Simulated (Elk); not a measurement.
# SnTe (Fm-3m) in Elk: settings compared, part 2 of 2

Elk 11.2.3 (patched build). The steps go on from the part before.

**5. Band structure, TB-mBJ**

The input, elk.in:

```
tasks
  0
  21

xctype
  100 208 12

rgkmax
  8.0

gmaxvr
  14.0

lmaxapw
  9

lmaxo
  8

nrmtscf
  1.5

nempty
  8

epsengy
  1e-05

maxscl
  120

stype
  3

swidth
  0.001837466

mixtype
  1

beta0
  0.15

metagga
  .true.

plot1d
  10 80
  0.0 0.0 0.0
  0.5 0.0 0.5
  0.5 0.25 0.75
  0.375 0.375 0.75
  0.0 0.0 0.0
  0.5 0.5 0.5
  0.625 0.25 0.625
  0.5 0.25 0.75
  0.5 0.5 0.5
  0.375 0.375 0.75

sppath
  './'

avec
  0.00000000000 5.95424355978 5.95424355978
  5.95424355978 0.00000000000 5.95424355978
  5.95424355978 5.95424355978 0.00000000000

atoms
  2
  'Te.in'
  1
  0.5000000000 0.5000000000 0.5000000000   0.000 0.000 0.000
  'Sn.in'
  1
  0.0000000000 0.0000000000 0.0000000000   0.000 0.000 0.000

ngridk
  7 7 7
```

The input, Te.in:

```
 'Te'                                       : spsymb
 'tellurium'                                : spname
  -52.0000                                  : spzn
   232600.5708                              : spmass
  0.277350E-06    2.6000    40.9670    600    : rminsp, rmt, rmaxsp, nrmt
  17                                        : nstsp
   1   0   1   2.00000  T                   : nsp, lsp, ksp, occsp, spcore
   2   0   1   2.00000  T
   2   1   1   2.00000  T
   2   1   2   4.00000  T
   3   0   1   2.00000  T
   3   1   1   2.00000  T
   3   1   2   4.00000  T
   3   2   2   4.00000  T
   3   2   3   6.00000  T
   4   0   1   2.00000  T
   4   1   1   2.00000  T
   4   1   2   4.00000  T
   4   2   2   4.00000  F
   4   2   3   6.00000  F
   5   0   1   2.00000  F
   5   1   1   2.00000  F
   5   1   2   2.00000  F
   1                                        : apword
    0.1500   0  F                           : apwe0, apwdm, apwve
   0                                        : nlx
   5                                        : nlorb
   0   2                                    : lorbl, lorbord
    0.1500   0  F                           : lorbe0, lorbdm, lorbve
    0.1500   1  F
   1   2                                    : lorbl, lorbord
    0.1500   0  F                           : lorbe0, lorbdm, lorbve
    0.1500   1  F
   2   2                                    : lorbl, lorbord
    0.1500   0  F                           : lorbe0, lorbdm, lorbve
    0.1500   1  F
   2   2                                    : lorbl, lorbord
    0.1500   0  F                           : lorbe0, lorbdm, lorbve
   -1.5022   0  T
   0   2                                    : lorbl, lorbord
    0.1500   0  F                           : lorbe0, lorbdm, lorbve
   -0.5594   0  T
```

The input, Sn.in:

```
 'Sn'                                       : spsymb
 'tin'                                      : spname
  -50.0000                                  : spzn
   216395.0922                              : spmass
  0.282843E-06    2.6000    49.2770    600    : rminsp, rmt, rmaxsp, nrmt
  17                                        : nstsp
   1   0   1   2.00000  T                   : nsp, lsp, ksp, occsp, spcore
   2   0   1   2.00000  T
   2   1   1   2.00000  T
   2   1   2   4.00000  T
   3   0   1   2.00000  T
   3   1   1   2.00000  T
   3   1   2   4.00000  T
   3   2   2   4.00000  T
   3   2   3   6.00000  T
   4   0   1   2.00000  T
   4   1   1   2.00000  F
   4   1   2   4.00000  F
   4   2   2   4.00000  F
   4   2   3   6.00000  F
   5   0   1   2.00000  F
   5   1   1   1.00000  F
   5   1   2   1.00000  F
   1                                        : apword
    0.1500   0  F                           : apwe0, apwdm, apwve
   0                                        : nlx
   5                                        : nlorb
   0   2                                    : lorbl, lorbord
    0.1500   0  F                           : lorbe0, lorbdm, lorbve
    0.1500   1  F
   1   2                                    : lorbl, lorbord
    0.1500   0  F                           : lorbe0, lorbdm, lorbve
    0.1500   1  F
   2   2                                    : lorbl, lorbord
    0.1500   0  F                           : lorbe0, lorbdm, lorbve
    0.1500   1  F
   1   2                                    : lorbl, lorbord
    0.1500   0  F                           : lorbe0, lorbdm, lorbve
   -3.1993   0  T
   2   2                                    : lorbl, lorbord
    0.1500   0  F                           : lorbe0, lorbdm, lorbve
   -0.9327   0  T
```

Potentials or basis: APW+lo.

Launch:

```sh
> OMP_NUM_THREADS=2 elk
```

INFO.OUT:

```text
┌─────────────────────────┐
│ Elk code version 11.2.3 │
└─────────────────────────┘

All units are atomic (Hartree, Bohr, etc.)

┌─────────────────────────────────────────────────┐
│ Ground-state run starting from atomic densities │
└─────────────────────────────────────────────────┘

Lattice vectors :
   0.000000000       5.954243560       5.954243560
   5.954243560       0.000000000       5.954243560
   5.954243560       5.954243560       0.000000000

Reciprocal lattice vectors :
 -0.5276224632      0.5276224632      0.5276224632
  0.5276224632     -0.5276224632      0.5276224632
  0.5276224632      0.5276224632     -0.5276224632

Unit cell volume      :    422.1917888
Brillouin zone volume :   0.5875296963

Muffin-tin inner radius fraction :   0.1000000000E-01

Nuclei treated as point charges

Species : 1 (Te)
 parameters loaded from : Te.in
[... 232 lines left out ...]
 error                       :   0.4953943770E-03

Tran-Blaha '09 constant c :    1.181564315

RMS change in Kohn-Sham potential (target) :   0.3704309412E-02 (   1000000.000    )
Absolute change in total energy (target)   :   0.5539004633E-06 (  0.1000000000E-05)

Convergence targets achieved

┌──────────────────┐
│ Loop number : 19 │
└──────────────────┘

Energies :
 Fermi                       :     0.23826683866531
 sum of occupied eigenvalues :     -7875.6957294094
 electron kinetic            :      13701.261267483
 core electron kinetic       :      13300.985948901
 Coulomb                     :     -26335.524754786
 Coulomb potential           :     -21114.155006881
 nuclear-nuclear             :     -1239.7138670292
 electron-nuclear            :     -29099.489771067
 Madelung                    :     -15778.447251345
 xc potential                :     -462.80199001120
 exchange                    :      0.0000000000000
 correlation                 :      0.0000000000000
 electron entropic           :    -0.26643882550501E-05
 total energy                :     -12634.263489967
[... 10 lines left out ...]
 core                        :    66.00000000
 valence                     :    36.00000000
 interstitial                :    4.034724707
 muffin-tins (core leakage)
  species : 1 (Te)
   atom 1                    :    50.02446553     (  0.3833989348E-03)
  species : 2 (Sn)
   atom 1                    :    47.94080976     (  0.6204522873E-04)
 total in muffin-tins        :    97.96527529
 total calculated charge     :    101.9995046
 total charge                :    102.0000000
 error                       :   0.4953943600E-03

Tran-Blaha '09 constant c :    1.181564318

┌──────────────────────────────┐
│ Self-consistent loop stopped │
└──────────────────────────────┘

Warning : core states of species 1 leak from the muffin-tin :   0.3833989348E-03

Wrote STATE.OUT
```

Wall time 96 s (2 threads of Arm Neoverse V1, shared host); peak memory 0.22 GiB.

Results:

```yaml
Band_gap_along_the_path: 0.13 eV, direct
```

Levels at the corners of the path, in eV from the Fermi level:
```
point  band 16  band 17  band 18  band 19  band 20  band 21
    Γ    -2.52    -2.52    -2.52     3.32     3.32     3.32
    X    -5.81    -4.06    -4.06     2.13     4.88     4.88
    W    -5.09    -5.09    -1.17     0.79     4.53     4.53
    K    -5.42    -3.57    -2.92     2.85     2.99     4.17
    Γ    -2.52    -2.52    -2.52     3.32     3.32     3.32
    L    -2.23    -2.23    -0.05     0.08     0.26     0.26
    U    -5.42    -3.57    -2.92     2.85     2.99     4.17
    W    -5.09    -5.09    -1.17     0.79     4.53     4.53
    L    -2.23    -2.23    -0.05     0.08     0.26     0.26
    K    -5.42    -3.57    -2.92     2.85     2.99     4.17
```

Caveat: this is a model potential without an energy functional, so only levels have meaning; this odd mesh misses L, where the gap lies, so gap, dielectric constants and Born charges aren't listed; spin-orbit coupling is left out, which moves the levels of the heavy elements; some core charge leaks from the spheres.

**6. How close it comes**

Step 2. A measured gap of SnTe is 0.18 eV (direct; 300 K; a printed reference work, textbook); the calculated 0.14 eV misses it by -0.04 eV. Spin-orbit coupling on Sn, Te is left out. The value is that of PBEsol, without temperature or zero-point motion. Semilocal functionals fall short of measured gaps as a rule.

Step 3. Measured gap of SnTe: 0.18 eV (direct; 300 K; a printed reference work, textbook). This calculation gives 0.11 eV (-0.07 eV). Spin-orbit coupling on Sn, Te is left out. The value is that of LDA, without temperature or zero-point motion. Semilocal functionals fall short of measured gaps as a rule.

Step 4. Measured gap of SnTe: 0.18 eV (direct; 300 K; a printed reference work, textbook). This calculation gives 0.10 eV (-0.08 eV). Spin-orbit coupling on Sn, Te is left out. The value is that of PBE, without temperature or zero-point motion. Semilocal functionals fall short of measured gaps as a rule.

Step 5. A measured gap of SnTe is 0.18 eV (direct; 300 K; a printed reference work, textbook); the calculated 0.13 eV misses it by -0.05 eV. Spin-orbit coupling on Sn, Te is left out. The value is that of TB-mBJ, without temperature or zero-point motion.
